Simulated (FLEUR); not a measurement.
Input of a FLEUR MaX-R8.1 (later development tree) run:

File inp.xml:

```xml
<?xml version="1.0" encoding="UTF-8" standalone="no"?>
<fleurInput fleurInputVersion="0.39">
   <comment>
      BaFeO3                                                                                              
   </comment>
   <calculationSetup>
      <cutoffs Kmax="5.03" Gmax="15.6" GmaxXC="15.6" numbands="0"/>
      <scfLoop itmax="60" minDistance="0.00001" maxIterBroyd="15" imix="Anderson" alpha="0.05" precondParam="0.0" spinf="2.0" sdNocoIR="T"/>
      <coreElectrons ctail="T" frcor="F" kcrel="0" coretail_lmax="0"/>
      <xcFunctional name="PBEs" relativisticCorrections="F"/>
      <magnetism jspins="2"/>
      <soc l_soc="F" theta="0.0" phi="0.0" spav="F"/>
      <expertModes spex="0" secvar="F"/>
      <geometryOptimization l_f="T" forcealpha="1.0" forcemix="BFGS" epsdisp="0.0005" epsforce="0.0002"/>
      <ldaU l_linMix="F" mixParam="0.05" spinf="1.0"/>
   </calculationSetup>
   <cell>
      <bzIntegration valenceElectrons="54.0" mode="hist" fermiSmearingEnergy="0.00183747">
         <kPointListSelection listName="default-1"/>
         <!-- k-points included here -->
         <xi:include xmlns:xi="http://www.w3.org/2001/XInclude" href="kpts.xml"> </xi:include>
      </bzIntegration>
      <!-- symmetry operations included here -->
      <xi:include xmlns:xi="http://www.w3.org/2001/XInclude" href="sym.xml"> </xi:include>
      <bulkLattice scale="1.0">
         <bravaisMatrix>
            <row-1>    7.5966990208919984     0.0000000000000000     0.0000000000000000</row-1>
            <row-2>    0.0000000000000000     7.5966990208919984     0.0000000000000000</row-2>
            <row-3>    0.0000000000000000     0.0000000000000000     7.5966990208919984</row-3>
         </bravaisMatrix>
      </bulkLattice>
   </cell>
   <atomSpecies>
      <species name="Barium (Ba)" element="Ba" atomicNumber="56">
         <mtSphere radius="2.66" gridPoints="879" logIncrement="0.015"/>
         <atomicCutoffs lmax="10" lnonsphr="10"/>
         <electronConfig flipSpins="F">
            <coreConfig>(1s1/2) (2s1/2) (2p1/2) (2p3/2) (3s1/2) (3p1/2) (3p3/2) (4s1/2) (3d3/2) (3d5/2) (4p1/2) (4p3/2)</coreConfig>
            <valenceConfig>(5s1/2) (4d3/2) (4d5/2) (5p1/2) (5p3/2) (6s1/2)</valenceConfig>
[... 19 lines left out ...]
         <lo type="SCLO" l="0" n="3" eDeriv="0"/>
         <lo type="SCLO" l="1" n="3" eDeriv="0"/>
         <lo type="SCLO" l="1" n="3" eDeriv="1"/>
         <lo type="SCLO" l="2" n="3" eDeriv="2"/>
         <lo type="SCLO" l="3" n="4" eDeriv="2"/>
      </species>
      <species name="Oxygen (O)" element="O" atomicNumber="8">
         <mtSphere radius="1.49" gridPoints="503" logIncrement="0.021"/>
         <atomicCutoffs lmax="8" lnonsphr="8"/>
         <electronConfig flipSpins="F">
            <coreConfig>(1s1/2)</coreConfig>
            <valenceConfig>(2s1/2) (2p1/2) (2p3/2)</valenceConfig>
            <stateOccupation state="(2p1/2)" spinUp="0.666667" spinDown="0.666667"/>
            <stateOccupation state="(2p3/2)" spinUp="1.333333" spinDown="1.333333"/>
         </electronConfig>
         <energyParameters s="2" p="2" d="3" f="4"/>
         <lo type="SCLO" l="0" n="2" eDeriv="2"/>
         <lo type="SCLO" l="1" n="2" eDeriv="2"/>
         <lo type="SCLO" l="2" n="3" eDeriv="2"/>
      </species>
   </atomSpecies>
   <atomGroups>
      <atomGroup species="Barium (Ba)">
         <relPos label="                   1">.0000000000 .0000000000 .0000000000</relPos>
         <force calculate="T" relaxXYZ="TTT"/>
      </atomGroup>
      <atomGroup species="Iron (Fe) 3.001">
         <relPos label="                   2">1.000/2.000 1.000/2.000 1.000/2.000</relPos>
         <force calculate="T" relaxXYZ="TTT"/>
      </atomGroup>
      <atomGroup species="Oxygen (O)">
         <relPos label="                   3">1.000/2.000 .0000000000 1.000/2.000</relPos>
         <relPos label="                   4">.0000000000 1.000/2.000 1.000/2.000</relPos>
         <relPos label="                   5">1.000/2.000 1.000/2.000 .0000000000</relPos>
         <force calculate="T" relaxXYZ="TTT"/>
      </atomGroup>
   </atomGroups>
   <output dos="F" band="F" slice="F">
      <checks vchk="F" cdinf="F"/>
      <bandDOS minEnergy="-.5*Htr" maxEnergy="0.5*Htr" sigma="0.015" storeEVData="T"/>
      <vacuumDOS vacdos="F" integ="F" star="F" nstars="0" locx1="0.0" locy1="0.0" locx2="0.0" locy2="0.0" nstm="0" tworkf="0.0"/>
      <unfoldingBand unfoldBand="F" supercellX="1" supercellY="1" supercellZ="1"/>
      <plotting iplot="0" polar="F">
         <plot TwoD="T" vec1="  1.0  0.0  0.0" vec2="  0.0  1.0  0.0" vec3="  0.0  0.0  1.0" zero="  0.0  0.0  0.0" file="plot"/>
      </plotting>
      <chargeDensitySlicing numkpt="0" minEigenval="0.0" maxEigenval="0.0" nnne="0" pallst="F"/>
      <specialOutput eonly="F"/>
      <moessbauerParams electricFieldGradient="T" isomerShift="T" coreHyperfine="T" valenceHyperfine="T"/>
      <magneticCircularDichroism mcd="F" energyLo="-10.0" energyUp="0.0"/>
   </output>
  <!-- We include the file relax.xml here to enable relaxations (see documentation) -->
  <xi:include xmlns:xi="http://www.w3.org/2001/XInclude" href="relax.xml"> <xi:fallback/> </xi:include>
</fleurInput>
```

Contents of crystal.txt:

```
BaFeO3
&input cartesian=F /
4.0200000000  0.0000000000  0.0000000000
0.0000000000  4.0200000000  0.0000000000
0.0000000000  0.0000000000  4.0200000000
1.8897261246
1.0 1.0 1.0

5
56 0.0000000000  0.0000000000  0.0000000000
26 0.5000000000  0.5000000000  0.5000000000 : 3.001
8 0.5000000000  0.0000000000  0.5000000000
8 0.0000000000  0.5000000000  0.5000000000
8 0.5000000000  0.5000000000  0.0000000000

&kpt div1=7 div2=7 div3=7 gamma=T /
```

Potentials or basis: all-electron, FLAPW.

The run is started by

```bash
$ inpgen -f crystal.txt -profile fastHighL
$ # inp.xml edited to the form shown
$ fleur_MPI
```

Question: Predict the site moments.

Answer: Ba +0.02; Fe +3.11; O +0.17 μB.

Question: Estimate the band gap on the k mesh.

Answer: None (metal or under the smearing width).

Question: What does it give for the net moment?

Answer: 3.86 μB per cell.

Core levels (eV from the Fermi level):
```csv
atom,levels
1 Ba,"1s1/2 -37203.6, 2s1/2 -5870.9, 2p1/2 -5530.3, 2p3/2 -5148.8, 3s1/2 -1231.9, 3p1/2 -1088.9, 3p3/2 -1015.2, 4s1/2 -234.2, 3d3/2 -764.2, 3d5/2 -748.4, 4p1/2 -182.2, 4p3/2 -166.8"
2 Fe,"1s1/2 -6984.7, 2s1/2 -814.0, 2p1/2 -701.3, 2p3/2 -688.9"
3 O,1s1/2 -503.2
4 O,1s1/2 -503.2
5 O,1s1/2 -503.2
```

Caveat: a cell with one magnetic atom can't hold antiferromagnetic order, which such compounds often take; semilocal functionals often make such compounds metallic where correlation or magnetic order opens a gap, which also shifts bond lengths. Spin-orbit coupling is left out, which matters for the levels of Ba.

A run of the PBEsol single point behind this (5 atoms in its input) needed 4.1 min of wall time on 4 MPI ranks of Intel Xeon Platinum 8259CL (Skylake/Cascade Lake). Launch command: `inpgen -f crystal.txt -profile fastHighL; mpirun -n 4 fleur_MPI -pe_per_kpt 1`. The host was shared with other jobs, which can slow a run.
